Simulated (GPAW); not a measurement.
Write an ASE script for GPAW 26.7.0 that does the following.

* Task: single point
* Functional: LDA
* Potentials or basis: the program's PAW data sets (release 1.2.1) made for this functional
* Cutoff: 450 eV
* Basis: pw
* k mesh: 7 × 7 × 4
* Occupations: fermi-dirac, width 0.05 eV
* Spin: collinear spin, ferromagnetic start
* Starting moments: [0.0, 0.0, 4.0] μB
* Maxiter: 120
* Convergence: default

Crystal: CrTe2.

```
Te Cr
1.0
     3.86326    0.00000    0.00000
    -1.93163    3.34568    0.00000
     0.00000    0.00000    6.19955
Te Cr
2 1
Cartesian
  1.9316 1.1152 4.6365
  0.0000 2.2305 1.5631
  0.0000 0.0000 3.0998
```

The cell is a database's computed one.

One way to write it, as run:

run.py

```python
from ase import Atoms
from ase.dft.bandgap import bandgap
from ase.io import write
from ase.units import GPa
from gpaw import GPAW, PW

atoms = Atoms(['Te', 'Te', 'Cr'],
              cell=[[3.8632595901, 0.0, 0.0],
                    [-1.9316297951, 3.3456809465, 0.0],
                    [0.0, 0.0, 6.1995532122]],
              scaled_positions=[[0.6666666667, 0.3333333333, 0.74787547],
                                [0.3333333333, 0.6666666667, 0.25212453],
                                [0.0, 0.0, 0.5]],
              pbc=True)
atoms.set_initial_magnetic_moments([0.0, 0.0, 4.0])

calc = GPAW(mode=PW(450),
            xc='LDA',
            kpts={'size': (7, 7, 4), 'gamma': True},
            occupations={'name': 'fermi-dirac', 'width': 0.05},
            nbands=20,
            maxiter=120,
            txt='gpaw.txt')
atoms.calc = calc
energy = atoms.get_potential_energy()
forces = atoms.get_forces()
stress = atoms.get_stress()
calc.write('gs.gpw')
write('result.traj', atoms)
print(f'Energy: {energy:.6f} eV')
print('Forces (eV/A):')
print(forces.round(4))
print('Stress (GPa):', (stress / GPa).round(3))
print('Moments:', calc.get_magnetic_moments().round(3))
print('Fermi level:', round(calc.get_fermi_level(), 4), 'eV')
print(f'Gap: {bandgap(calc)[0]:.4f} eV, direct: {bandgap(calc, direct=True)[0]:.4f} eV')
```

Potentials or basis: the program's PAW data sets (release 1.2.1) made for this functional, pw.

Launch:

```bash
$ OMP_NUM_THREADS=1 python run.py
```

It gave:

The pressure is -6.6 GPa. The largest force is 0.444 eV/Å, the band gap on the k mesh is none (metal or under the smearing width) and the net moment is 2.48 μB per cell. The site moments are Te -0.12; Cr +2.56 μB.

Caveat: the cutoff is short for stress and forces, so pressures can be off by a GPa or more; a cell with one magnetic atom can't hold antiferromagnetic order, which such compounds often take.

It took 38 s on 1 thread of Arm Neoverse V1, on a shared host, peak memory 0.19 GiB.
